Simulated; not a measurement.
# SnAs (Fm-3m): further runs

The runs below take SnAs through single point, relaxation of cell and atoms, with PBE, revPBE+D4.

All numbers are computed with an electronic-structure code; they aren't measurements. Logs are shortened: lines on timing, memory, paths and dates and some standing lists are left out, and cuts for length are marked.

**1. Starting point**

The structure is cubic, space group Fm-3m (No. 225). Conventional cell: a = 5.681 Å, b = 5.681 Å, c = 5.681 Å, α = 90.00°, β = 90.00°, γ = 90.00°. Sn (site symmetry m-3m) is surrounded by 6 As at 2.84 Å. Around As (site symmetry m-3m) lie 6 Sn at 2.84 Å.

**2. Single point, PBE**

input.yaml

```yaml
crystal:
  lattice:
    - [0.0, 2.8405, 2.8405]
    - [2.8405, 0.0, 2.8405]
    - [2.8405, 2.8405, 0.0]
  atoms:
    - { symbol: Sn, position: [0.0, 0.0, 0.0] }
    - { symbol: As, position: [0.5, 0.5, 0.5] }
kpoints:
  mp_grid: { grid: [8, 8, 8] }
scf:
  occupations: { method: gaussian, width: 0.013 }
hamiltonian:
  xc: pbe
  pseudopotentials: { kind: all_electron, lapw: { basis_error: 0.001 } }
output:
  forces: true
  stress: true
  eigenvalues: true
```

Potentials or basis: all-electron LAPW, scalar-relativistic.

Launch:

```bash
$ dft run input.yaml --threads 1 --pin off --max-ram 3072MiB --backend cpu --events-out ev --progress --plain --runs-dir out
```

What it wrote:

```text
Warning: RAYON_NUM_THREADS=1 ignored (pool sized by the plan → 1); use --threads N
LAPW: plane waves up to 7.728 Å⁻¹, error target 1.0e-3 eV per atom; small_component_spin mean_spin; As in spheres of 1.371 Å, 23 of its electrons in bands, Dirac shells []; Sn in spheres of 1.469 Å, 22 of its electrons in bands, Dirac shells [] (how accurate: hamiltonian.pseudopotentials.lapw.basis_error, Limitations)
Engine: dft, aarch64-unknown-linux-gnu
Pseudopotentials: kind: all_electron
Pseudopotential: Sn, LAPW, valence charge 22, lapw/all_electron/scalar/gaussian/Sn, Koelling and Harmon's equation, gaussian nucleus
Pseudopotential: As, LAPW, valence charge 23, lapw/all_electron/scalar/gaussian/As, Koelling and Harmon's equation, gaussian nucleus
Functional definition: PBE
  parameter kappa = 0.804
  parameter beta = 0.06672455060314922
  exchange = pbe_x(kappa = kappa, mu = beta*pi^2/3)
  correlation = pbe_c(beta = beta)
Crystal: 2 atoms, lattice volume = 45.837 Å³
Basis set: ecut = 227.52788956569304 eV, 339 PW (Γ), exchange–correlation at level 2
Bands: 27, of which v1, the nominal top of the filled ones, is band 23 counted from 1 (22 counted from 0)
Symmetry: 48 space group operations
Space group: Fm-3m (ITA 225), of the structure as read, at distance tolerance 3.6e-5 Å
k-points: 29 of 512
Non-local potential: Sn, projectors of the file, none
Non-local potential: As, projectors of the file, none
Initial density: superposition of atomic densities (chi_scale 0.1, normalization cell, long waves kept (reshape's long-wave potential 0.00 eV rms))
Initial wavefunctions: plane waves of lowest kinetic energy (no species holds an atomic orbital)
Functional: x = pbe(κ = 0.804, μ = 0.2195149727645171), c = pbe(β = 0.06672455060314922)
iter 1 solved again at ethr=7.72e-4 eV; its pass at ethr=1.00e-1 eV (dr2=3.47e-1 eV) is discarded
SCF iter   1: F=—  HF=-229613.504966 eV  |F-HF|=—  |Δ(HF+E_count)|=         —  Δρ=2.06e-2  dr2=3.47e-1  ethr=7.72e-4  ⟨swp⟩=2.2  Hψ=4986  notcnv=0
preconditioner: auto → Kerker (q_TF=auto, 2.720 Å⁻¹)  [metal: Δε(μ)=0.011 eV  Ē_g=18.132 eV  σ=0.013 eV  W_gap=0.39  n_scr=14 (ndim 8)  ℏωp=23.9 eV  f_vac=0.000  D(μ)=6.31/eV (n_scr^D=112)]
SCF iter   2: F=—  HF=-229613.417929 eV  |F-HF|=—  |Δ(HF+E_count)|=   8.70e-2  Δρ=1.28e-2  dr2=1.35e-1  ethr=7.72e-4  ⟨swp⟩=2.0  Hψ=2410  notcnv=0
preconditioner: auto → none  [insulator: Δε(μ)=0.015 eV  Ē_g=18.393 eV  σ=0.013 eV  W_gap=0.51  n_scr=14 (ndim 8)  ℏωp=23.9 eV  f_vac=0.003  D(μ)=5.42/eV (n_scr^D=64)  ε∞_Penn≈2.7]
iter 3 solved again at ethr=4.59e-6 eV; its pass at ethr=3.00e-4 eV (dr2=2.07e-3 eV) is discarded
SCF iter   3: F=—  HF=-229613.399255 eV  |F-HF|=—  |Δ(HF+E_count)|=   1.87e-2  Δρ=2.55e-3  dr2=2.07e-3  ethr=4.59e-6  ⟨swp⟩=2.0  Hψ=4057  notcnv=0
SCF iter   4: F=—  HF=-229613.400937 eV  |F-HF|=—  |Δ(HF+E_count)|=   1.68e-3  Δρ=1.14e-3  dr2=9.36e-4  ethr=4.59e-6  ⟨swp⟩=2.9  Hψ=2482  notcnv=0
SCF iter   5: F=—  HF=-229613.399945 eV  |F-HF|=—  |Δ(HF+E_count)|=   9.91e-4  Δρ=3.07e-4  dr2=5.54e-5  ethr=2.08e-6  ⟨swp⟩=2.0  Hψ=2284  notcnv=0
SCF iter   6: F=—  HF=-229613.399944 eV  |F-HF|=—  |Δ(HF+E_count)|=   1.01e-6  Δρ=9.36e-5  dr2=5.89e-6  ethr=1.23e-7  ⟨swp⟩=2.0  Hψ=2282  notcnv=0
SCF iter   7: F=—  HF=-229613.399943 eV  |F-HF|=—  |Δ(HF+E_count)|=   8.30e-7  Δρ=2.01e-5  dr2=2.80e-7  ethr=1.31e-8  ⟨swp⟩=2.1  Hψ=2283  notcnv=0
SCF iter   8: F=-229613.399943 eV  HF=-229613.399943 eV  |F-HF|=3.78e-10  |Δ(HF+E_count)|=   5.79e-8  Δρ=4.27e-6  dr2=1.20e-8  ethr=6.22e-10  ⟨swp⟩=2.9  Hψ=2355  notcnv=0
SCF 1 converged in 8 iterations: F = -229613.399943 eV  dr2 = 1.20e-8
SCF converged after 8 iterations
Free energy (F): -229613.399943 eV
Harris-Foulkes:  -229613.399943 eV  (|F-HF|=3.78e-10)
Internal energy: -229613.399507 eV  (E = F + TS)
E sigma→0 (E₀):  -229613.399725 eV
Entropy (-TS):   -0.000437 eV (-0.218 meV/atom)
Fermi energy:    13.439882 eV
--- Per-component energies (eV) ---
  E_band       = -1924.799672
  E_kinetic    = 239683.622042
  E_xc         = -6780.806250
  E_electrostatic = -462516.215298  (all electrons and nuclei)
  E_smearing   = -0.000437  (= −TS)
  E_closure    = 0.000000  (closes the sum)
  E_atoms      = -229604.869259  (free atoms, spherical and without spin; not in F)
  Σ components = -229613.399943   (vs F -229613.399943, Δ=0.00e0)
  Basis errors (estimates in eV, not in F): energy 3.4e-4 per atom: plane waves 3.2e-4 (1.7e-4 summed), levels above the bands 0.0e0, relativity 3.3e-8, radial functions 1.7e-5, core shells 9.4e-9; eigenvalues (radial functions only) 1.4e-6; not estimated: angular momenta, meshes, grids; target (lapw.basis_error) 1.0e-3; muffin-tin radii As 1.371 Å, Sn 1.469 Å
--- Forces (eV/Å), atoms counted from 1 ---
  atom   1  Sn     0.00000000    -0.00000000     0.00000000
  atom   2  As     0.00000000    -0.00000000     0.00000000
  max |Σ_I F_I| component: 1.50e-30 eV/Å
--- Stress (GPa, compression-positive) ---
        4.889255       0.000000      -0.000000
        0.000000       4.889255      -0.000000
       -0.000000      -0.000000       4.889255
  P = ⅓ Tr σ = 4.8893 GPa (48.893 kbar)
--- Band table (eV; the first three rows and the last of 29) ---
  k-point 0: bands = ["-171.6005", "-116.0546", "-114.9728", "-114.9728", "-114.9728", "-71.8424", "-71.8424", "-71.8424", "-22.0157", "-22.0157", "-22.0093", "-22.0093", "-22.0093", "-8.0917", "-8.0917", "-8.0833", "-8.0833", "-8.0833", "0.1543", "11.0206", "12.3831", "12.3831", "12.3831", "19.1052", "19.1052", "19.1052", "19.5413"]
  k-point 1: bands = ["-171.6005", "-116.0546", "-114.9728", "-114.9728", "-114.9728", "-71.8424", "-71.8424", "-71.8424", "-22.0157", "-22.0157", "-22.0092", "-22.0092", "-22.0092", "-8.0939", "-8.0939", "-8.0828", "-8.0803", "-8.0803", "0.3455", "9.5835", "12.4048", "12.4048", "13.4378", "18.0430", "18.0430", "18.1086", "19.5940"]
  k-point 2: bands = ["-171.6005", "-116.0546", "-114.9728", "-114.9728", "-114.9728", "-71.8425", "-71.8424", "-71.8424", "-22.0154", "-22.0154", "-22.0091", "-22.0088", "-22.0088", "-8.1002", "-8.1002", "-8.0817", "-8.0717", "-8.0717", "0.9020", "7.5946", "12.5047", "12.5047", "14.2352", "16.5380", "16.5380", "17.0151", "20.1358"]
  k-point 28: bands = ["-171.6005", "-116.0546", "-114.9728", "-114.9728", "-114.9728", "-71.8425", "-71.8425", "-71.8425", "-22.0159", "-22.0149", "-22.0087", "-22.0087", "-22.0075", "-8.1301", "-8.0921", "-8.0735", "-8.0735", "-8.0481", "3.0977", "6.3900", "8.5577", "8.5577", "14.4609", "15.7424", "19.5269", "19.5269", "22.5549"]
```

Wall time 6.5 s (1 thread of Arm Neoverse V2, shared host); peak memory 0.28 GiB.

Results:

```yaml
Free_energy: -229613.3999 eV
Pressure: 4.9 GPa
Band_gap_on_the_k_mesh: none (metal or under the smearing width)
```

**3. Single point, PBE**

Edit input.yaml of step 2 so:

```diff
@@ -11,3 +11,3 @@
 scf:
-  occupations: { method: gaussian, width: 0.013 }
+  occupations: { method: gaussian, width: 0.026 }
 hamiltonian:
```

Potentials or basis: all-electron LAPW, scalar-relativistic.

Launch:

```bash
$ dft run input.yaml --threads 1 --pin off --max-ram 3072MiB --backend cpu --events-out ev --progress --plain --runs-dir out
```

What it wrote:

```text
Warning: RAYON_NUM_THREADS=1 ignored (pool sized by the plan → 1); use --threads N
LAPW: plane waves up to 7.728 Å⁻¹, error target 1.0e-3 eV per atom; small_component_spin mean_spin; As in spheres of 1.371 Å, 23 of its electrons in bands, Dirac shells []; Sn in spheres of 1.469 Å, 22 of its electrons in bands, Dirac shells [] (how accurate: hamiltonian.pseudopotentials.lapw.basis_error, Limitations)
[... 9 set-up lines as earlier in the session ...]
Crystal: 2 atoms, lattice volume = 45.837 Å³
Basis set: ecut = 227.52788956569304 eV, 339 PW (Γ), exchange–correlation at level 2
Bands: 27, of which v1, the nominal top of the filled ones, is band 23 counted from 1 (22 counted from 0)
[... 2 set-up lines as earlier in the session ...]
k-points: 29 of 512
[... 5 set-up lines as earlier in the session ...]
iter 1 solved again at ethr=7.71e-4 eV; its pass at ethr=1.00e-1 eV (dr2=3.47e-1 eV) is discarded
SCF iter   1: F=—  HF=-229613.505544 eV  |F-HF|=—  |Δ(HF+E_count)|=         —  Δρ=2.06e-2  dr2=3.47e-1  ethr=7.71e-4  ⟨swp⟩=2.2  Hψ=4986  notcnv=0
preconditioner: auto → none  [insulator: Δε(μ)=0.167 eV  Ē_g=18.152 eV  σ=0.026 eV  W_gap=0.56  n_scr=14 (ndim 8)  ℏωp=23.9 eV  f_vac=0.000  D(μ)=3.56/eV (n_scr^D=50)  ε∞_Penn≈2.7]
iter 2 solved again at ethr=2.77e-5 eV; its pass at ethr=7.71e-4 eV (dr2=1.25e-2 eV) is discarded
SCF iter   2: F=—  HF=-229613.403775 eV  |F-HF|=—  |Δ(HF+E_count)|=   1.02e-1  Δρ=6.04e-3  dr2=1.25e-2  ethr=2.77e-5  ⟨swp⟩=2.0  Hψ=4067  notcnv=0
SCF iter   3: F=—  HF=-229613.399471 eV  |F-HF|=—  |Δ(HF+E_count)|=   4.30e-3  Δρ=3.67e-3  dr2=6.61e-3  ethr=2.77e-5  ⟨swp⟩=2.0  Hψ=2410  notcnv=0
SCF iter   4: F=—  HF=-229613.400631 eV  |F-HF|=—  |Δ(HF+E_count)|=   1.16e-3  Δρ=1.54e-3  dr2=1.08e-3  ethr=1.47e-5  ⟨swp⟩=2.0  Hψ=2287  notcnv=0
SCF iter   5: F=—  HF=-229613.400498 eV  |F-HF|=—  |Δ(HF+E_count)|=   1.32e-4  Δρ=3.55e-4  dr2=5.34e-5  ethr=2.40e-6  ⟨swp⟩=2.0  Hψ=2299  notcnv=0
SCF iter   6: F=—  HF=-229613.400512 eV  |F-HF|=—  |Δ(HF+E_count)|=   1.31e-5  Δρ=5.07e-5  dr2=1.22e-6  ethr=1.19e-7  ⟨swp⟩=2.5  Hψ=2303  notcnv=0
SCF iter   7: F=-229613.400513 eV  HF=-229613.400513 eV  |F-HF|=1.91e-8  |Δ(HF+E_count)|=   1.27e-6  Δρ=8.16e-6  dr2=4.49e-8  ethr=2.71e-9  ⟨swp⟩=3.0  Hψ=2380  notcnv=0
SCF 1 converged in 7 iterations: F = -229613.400513 eV  dr2 = 4.49e-8
SCF converged after 7 iterations
Free energy (F): -229613.400513 eV
Harris-Foulkes:  -229613.400513 eV  (|F-HF|=1.91e-8)
Internal energy: -229613.399193 eV  (E = F + TS)
E sigma→0 (E₀):  -229613.399853 eV
Entropy (-TS):   -0.001320 eV (-0.660 meV/atom)
Fermi energy:    13.439420 eV
--- Per-component energies (eV) ---
  E_band       = -1924.830490
  E_kinetic    = 239683.613165
  E_xc         = -6780.803980
  E_electrostatic = -462516.208378  (all electrons and nuclei)
  E_smearing   = -0.001320  (= −TS)
  E_closure    = 0.000000  (closes the sum)
  E_atoms      = -229604.869259  (free atoms, spherical and without spin; not in F)
  Σ components = -229613.400513   (vs F -229613.400513, Δ=0.00e0)
  Basis errors (estimates in eV, not in F): energy 3.4e-4 per atom: plane waves 3.2e-4 (1.7e-4 summed), levels above the bands 0.0e0, relativity 3.3e-8, radial functions 1.7e-5, core shells 9.4e-9; eigenvalues (radial functions only) 1.4e-6; not estimated: angular momenta, meshes, grids; target (lapw.basis_error) 1.0e-3; muffin-tin radii As 1.371 Å, Sn 1.469 Å
--- Forces (eV/Å), atoms counted from 1 ---
  atom   1  Sn     0.00000000     0.00000000     0.00000000
  atom   2  As     0.00000000    -0.00000000     0.00000000
  max |Σ_I F_I| component: 1.15e-30 eV/Å
--- Stress (GPa, compression-positive) ---
        4.877253      -0.000000      -0.000000
       -0.000000       4.877253       0.000000
       -0.000000       0.000000       4.877253
  P = ⅓ Tr σ = 4.8773 GPa (48.773 kbar)
--- Band table (eV; the first three rows and the last of 29) ---
  k-point 0: bands = ["-171.6015", "-116.0552", "-114.9738", "-114.9738", "-114.9738", "-71.8430", "-71.8430", "-71.8430", "-22.0167", "-22.0167", "-22.0103", "-22.0103", "-22.0103", "-8.0923", "-8.0923", "-8.0839", "-8.0839", "-8.0839", "0.1539", "11.0200", "12.3827", "12.3827", "12.3827", "19.1049", "19.1049", "19.1049", "19.5412"]
  k-point 1: bands = ["-171.6015", "-116.0552", "-114.9738", "-114.9738", "-114.9738", "-71.8430", "-71.8430", "-71.8430", "-22.0166", "-22.0166", "-22.0102", "-22.0101", "-22.0101", "-8.0944", "-8.0944", "-8.0833", "-8.0808", "-8.0808", "0.3451", "9.5830", "12.4044", "12.4044", "13.4374", "18.0428", "18.0428", "18.1082", "19.5936"]
  k-point 2: bands = ["-171.6015", "-116.0552", "-114.9738", "-114.9738", "-114.9738", "-71.8431", "-71.8430", "-71.8430", "-22.0164", "-22.0164", "-22.0100", "-22.0098", "-22.0098", "-8.1008", "-8.1008", "-8.0822", "-8.0723", "-8.0723", "0.9015", "7.5942", "12.5043", "12.5043", "14.2348", "16.5377", "16.5377", "17.0147", "20.1352"]
  k-point 28: bands = ["-171.6015", "-116.0552", "-114.9738", "-114.9738", "-114.9738", "-71.8431", "-71.8431", "-71.8431", "-22.0168", "-22.0159", "-22.0096", "-22.0096", "-22.0085", "-8.1307", "-8.0926", "-8.0740", "-8.0740", "-8.0487", "3.0971", "6.3898", "8.5573", "8.5573", "14.4604", "15.7421", "19.5264", "19.5264", "22.5545"]
```

It took 6 s on 1 thread of Arm Neoverse V2, shared host; peak memory 0.28 GiB.

Results:

| Quantity | Value |
| --- | --- |
| Free energy | -229613.4005 eV |
| Pressure | 4.9 GPa |
| Band gap on the k mesh | none (metal or under the smearing width) |

Levels at points of the mesh, in eV from the Fermi level:
```tsv
k point	band 20	band 21	band 22	band 23	band 24	band 25	band 26	band 27
(0.00, 0.00, 0.00)	-2.42	-1.06	-1.06	-1.06	5.67	5.67	5.67	6.10
(0.00, 0.00, -0.50)	-8.53	-0.57	-0.57	0.99	1.44	1.44	2.59	10.05
(0.00, -0.50, -0.50)	-5.90	-5.44	-3.32	-3.32	2.76	7.79	7.79	9.35
```

**4. Relaxation of cell and atoms, revPBE+D4**

Edit input.yaml of step 3 so:

```diff
@@ -11,5 +11,6 @@
 scf:
-  occupations: { method: gaussian, width: 0.026 }
+  occupations: { method: fermi_dirac, width: 0.05 }
 hamiltonian:
-  xc: pbe
+  xc: revpbe
+  dispersion: d4
   pseudopotentials: { kind: all_electron, lapw: { basis_error: 0.001 } }
@@ -18,2 +19,5 @@
   stress: true
-  eigenvalues: true
+relax:
+  f_tol: 0.005
+  max_steps: 60
+  cell: {}
```

Launch:

```bash
$ dft run input.yaml --threads 1 --pin off --max-ram 3072MiB --backend cpu --events-out ev --progress --plain --runs-dir out
```

Wall time 17 s (1 thread of Arm Neoverse V2, shared host); peak memory 0.32 GiB.

Results (log left out):

| Item | Value |
| --- | --- |
| Free energy | -229625.1296 eV |
| Relaxed volume | 23.20 Å³/atom |
| Relaxed cell | a = 4.034 Å, b = 4.034 Å, c = 4.034 Å, α = 60.00°, β = 60.00°, γ = 60.00° |
| Space group after relaxing (to 0.05 Å) | Fm-3m (No. 225) |
| Energy gained by relaxing | 0.8 meV/atom |
| Ionic steps | 4 |
| Pressure after relaxing | 0.0 GPa |

Step by step:
| step | energy change (eV) | largest force (eV/Å) | volume (Å³) |
| --- | --- | --- | --- |
| 1 | 0.0000 | 0.0000 | 45.84 |
| 2 | -0.0003 | 0.0000 | 46.92 |
| 3 | -0.0015 | 0.0000 | 46.41 |
| 4 | -0.0015 | 0.0000 | 46.41 |

Final structure:
```yaml
crystal:
  lattice:
    - [0.00000, 2.85227, 2.85227]
    - [2.85227, 0.00000, 2.85227]
    - [2.85227, 2.85227, 0.00000]
  atoms:
    - { symbol: Sn, position: [0.00000, 0.00000, 0.00000] }
    - { symbol: As, position: [0.50000, 0.50000, 0.50000] }
```

Zero-point motion and thermal expansion aren't in these numbers.

**5. Single point, PBE**

input.yaml

```yaml
crystal:
  lattice:
    - [0.0, 2.8405, 2.8405]
    - [2.8405, 0.0, 2.8405]
    - [2.8405, 2.8405, 0.0]
  atoms:
    - { symbol: Sn, position: [0.0, 0.0, 0.0] }
    - { symbol: As, position: [0.5, 0.5, 0.5] }
kpoints:
  mp_grid: { grid: [6, 6, 6] }
scf:
  occupations: { method: fermi_dirac, width: 0.03 }
hamiltonian:
  xc: pbe
  pseudopotentials: { kind: all_electron, lapw: { basis_error: 0.004 } }
output:
  forces: true
  stress: true
  eigenvalues: true
```

Launch:

```bash
$ dft run input.yaml --threads 1 --pin off --max-ram 3072MiB --backend cpu --events-out ev --progress --plain --runs-dir out
```

Run time: 2.8 s. Hardware: 1 thread of Arm Neoverse V2, shared host; peak memory 0.26 GiB.

It converged, with:

```yaml
Free_energy: -229613.3955 eV
Pressure: 4.5 GPa
Band_gap_on_the_k_mesh: none (metal or under the smearing width)
```

Levels at points of the mesh, in eV from the Fermi level:
| k point | band 20 | band 21 | band 22 | band 23 | band 24 | band 25 |
| --- | --- | --- | --- | --- | --- | --- |
| (0.00, 0.00, 0.00) | -2.23 | -0.87 | -0.87 | -0.87 | 5.86 | 5.86 |
| (0.00, 0.00, -0.50) | -8.33 | -0.39 | -0.39 | 1.18 | 1.64 | 1.64 |
| (0.00, -0.50, -0.50) | -5.71 | -5.24 | -3.13 | -3.13 | 2.95 | 7.98 |

Caveat: the k mesh is thin for a metal, which can move the energy by tens of meV per atom.

**6. Overview**

| task | level | cell | k mesh | cutoff (eV) | smearing | basis error allowed | gap on the mesh (eV) | pressure (GPa) |
| --- | --- | --- | --- | --- | --- | --- | --- | --- |
| single point | PBE | as given | 8 × 8 × 8 | 228 | gaussian 0.013 eV | 0.001 eV/atom | none | 4.9 |
| single point | PBE | as given | 8 × 8 × 8 | 228 | gaussian 0.026 eV | 0.001 eV/atom | none | 4.9 |
| relaxation of cell and atoms | revPBE+D4 | relaxed | 8 × 8 × 8 | - | fermi-dirac 0.05 eV | 0.001 eV/atom | - | 0.0 |
| single point | PBE | as given | 6 × 6 × 6 | 191 | fermi-dirac 0.03 eV | 0.004 eV/atom | none | 4.5 |

Alike in all rows: potentials or basis all-electron LAPW, scalar-relativistic; no spin polarisation.

Every run on the cell as given and a fine mesh finds a metal.

Caveats: the k mesh is thin for a metal, which can move the energy by tens of meV per atom (some runs).

Compare energies only between runs with the same functional and basis.
